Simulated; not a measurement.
# LaS under changes of volume

One of the cells (25.077 Å³/atom); the others are scaled copies at fixed shape and fractional positions:

```
La S
1.0
     0.00000    2.92700    2.92700
     2.92700    0.00000    2.92700
     2.92700    2.92700    0.00000
La S
1 1
Direct
  0.00000 0.00000 0.00000
  0.50000 0.50000 0.50000
```

* Program: an electronic-structure code
* Functional: r2SCANh
* Potentials or basis: built-in PAW
* Cutoff: 500 eV (not typed: the program's choice for these potentials)
* k mesh: 4 × 4 × 4
* Occupations: fermi-dirac, width 0.05 eV
* Spin: no spin polarisation

| volume (Å³/atom) | energy over the lowest point (meV/atom) | pressure (GPa) |
| --- | --- | --- |
| 23.572 | 42.19 | 7.8 |
| 24.074 | 21.66 | 5.4 |
| 24.575 | 8.26 | 3.2 |
| 25.077 | ? | ? |
| 25.578 | 0.00 | -0.5 |
| 26.080 | 3.93 | -2.0 |
| 26.581 | 12.49 | -3.4 |

**Question.** What does the run at 25.077 Å³/atom give?

**Answer.** Energy over the lowest point 1.25 meV/atom; pressure 1.3 GPa.

Worked out: A Birch-Murnaghan fit of order 3 (a polynomial in V^(-2/3)) to the other rows has its minimum at 25.44 Å³/atom with B0 = V·E''(V) = 86 GPa and B' = 4.4. It gives 1.25 meV/atom at 25.077 Å³/atom, against the run's 1.25, and -dE/dV = 1.3 GPa, against 1.3.

Energies are extrapolated to zero smearing.

Caveats: all runs use coarse meshes; the magnetic or orbital state may not be the lowest; the PAW data sets come from PBE, with cores solved anew for the run's functional, which leaves a small shift of forces and pressure; the thresholds are loose for stress.

Cost: 7 timed runs behind this (r2SCANh single point; inputs of 2 atoms) took 13 to 14 s of wall time each (median 14 s), on 2 threads of AMD EPYC 7B13 (Zen 3). Launch command: `dft run input.yaml --threads 2 --pin off --max-ram 5632MiB --backend cpu --events-out ev --progress --plain --runs-dir out`. The hosts were shared, so the times are rough. The program was a development build.
